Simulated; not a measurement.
## Sr₇ZrSi₆O₂₁ — coordination and Sr-87 quadrupole coupling

Cell: a Materials Project structure (computed, not necessarily an observed phase), taken as it stands.

Space group R-3:H (No. 148); a = 13.6114, c = 9.8581 Å, γ = 120.00°.

```csv
site,Wyckoff,site symmetry,x,y,z
Sr1,18f,1,0.1182,0.3585,0.5102
Sr3,3b,-3.,0.0000,0.0000,0.5000
Zr,3a,-3.,0.0000,0.0000,0.0000
Si,18f,1,0.1649,0.2200,0.7620
O15,18f,1,0.1067,0.9236,0.6384
O16,18f,1,0.6283,0.9258,0.3839
O17,18f,1,0.5332,0.2079,0.4501
O29,9d,-1,0.8333,0.6667,0.1667
```

One atom of each set is listed; the run and its k-mesh use a cell of 35 atoms with edges of 8.52, 8.52, 8.52 Å.

The numbers come from a DFT calculation (r2SCAN, plane waves and PAW, scalar-relativistic, 500 eV cutoff, Γ-centred 3×3×3 k-points, Fermi–Dirac smearing 0.02 eV).

Q(Sr-87) = 305.0 mb.

(1) Rank these Sr sites by |C_Q|, smallest first.
A. Sr3: 6 O at 2.56 Å
B. Sr1: 5 O at 2.46–2.66 Å

## Answers

(1) A (19.4 MHz, η = 0.00), B (46.5 MHz, η = 0.70).

An axis of threefold or higher order runs through Sr3, so V_zz lies along it and η is zero. Like point charges on the first shell alone (each adding as 1/d³) would give the same order.

The largest force is 0.4 eV/Å, so the atoms aren't at the calculated equilibrium and relaxing them would move these values. Without spin–orbit coupling (the program notes it for Sr) the gradients can shift by some per cent, and by up to a factor of two, as the program warns.

Time and hardware: the run behind this (35 atoms in its input) took 43 s of wall time on one thread of AMD EPYC 9R45 (Zen 5). Launch command: `dft run input.yaml --threads 1 --pin off --max-ram 2560MiB --backend cpu --events-out ev --progress --plain --runs-dir out`. The host was shared, and the program was a development build.
